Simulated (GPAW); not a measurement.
## TiRh in GPAW: convergence with convergence criteria

Input of the first run (convergence criteria density=0.001 energy=0.01 eigenstates=0.0001); the others differ in this setting and in those tied to it:

run.py

```python
from ase.dft.bandgap import bandgap
from ase.io import read, write
from ase.units import GPa
from gpaw import GPAW, PW

atoms = read('POSCAR')

calc = GPAW(mode=PW(600),
            xc='MGGA_X_R2SCAN+MGGA_C_R2SCAN',
            kpts={'size': (9, 9, 9), 'gamma': True},
            occupations={'name': 'fermi-dirac', 'width': 0.05},
            nbands=26,
            convergence={'density': 0.001, 'energy': 0.01, 'eigenstates': 0.0001},
            maxiter=100,
            txt='gpaw.txt')
atoms.calc = calc
energy = atoms.get_potential_energy()
forces = atoms.get_forces()
stress = atoms.get_stress()
calc.write('gs.gpw')
write('result.traj', atoms)
print(f'Energy: {energy:.6f} eV')
print('Forces (eV/A):')
print(forces.round(4))
print('Stress (GPa):', (stress / GPa).round(3))
print('Fermi level:', round(calc.get_fermi_level(), 4), 'eV')
print(f'Gap: {bandgap(calc)[0]:.4f} eV, direct: {bandgap(calc, direct=True)[0]:.4f} eV')
```

Contents of POSCAR:

```
TiRh
1.0
    3.1152020000      0.0000000000      0.0000000000
    0.0000000000      3.1152020000      0.0000000000
    0.0000000000      0.0000000000      3.1152020000
Rh Ti
1 1
Direct
    0.0000000000      0.0000000000      0.0000000000
    0.5000000000      0.5000000000      0.5000000000
```

Potentials or basis: GPAW PAW data sets (gpaw-data 1.2.1), pw.

Run with:

```console
$ OMP_NUM_THREADS=1 python run.py
```

The cell comes from a database or a generator and needn't be the stable form of this composition.

Hardware: 1 thread of Arm Neoverse V2 (shared host).

| convergence criteria | energy less the tightest run, at zero smearing (meV/atom) | pressure (GPa) | SCF cycles | CPU time (s) | peak memory (GiB) |
| --- | --- | --- | --- | --- | --- |
| density=0.001 energy=0.01 eigenstates=0.0001 | -0.01 | -3.22 | 10 | 40 | 0.32 |
| default | 0.00 | -3.10 | 12 | 50 | 0.32 |
| density=1e-05 energy=1e-05 | 0.00 | -3.10 | 14 | 54 | 0.32 |
| density=1e-05 forces=0.0001 | 0.00 | -3.10 | 15 | 55 | 0.32 |
| density=1e-06 energy=1e-06 eigenstates=1e-10 | 0.00 | -3.10 | 17 | 66 | 0.31 |

Against the tightest run, the energy stays within 1 meV/atom from density=0.001 energy=0.01 eigenstates=0.0001 on; the pressure stays within 0.1 GPa from default on. The tightest run that finished is the yardstick and may itself not be fully converged.

Caveat, for the tightest run too: the PAW data sets were made with another functional, which shifts forces and pressure a little.
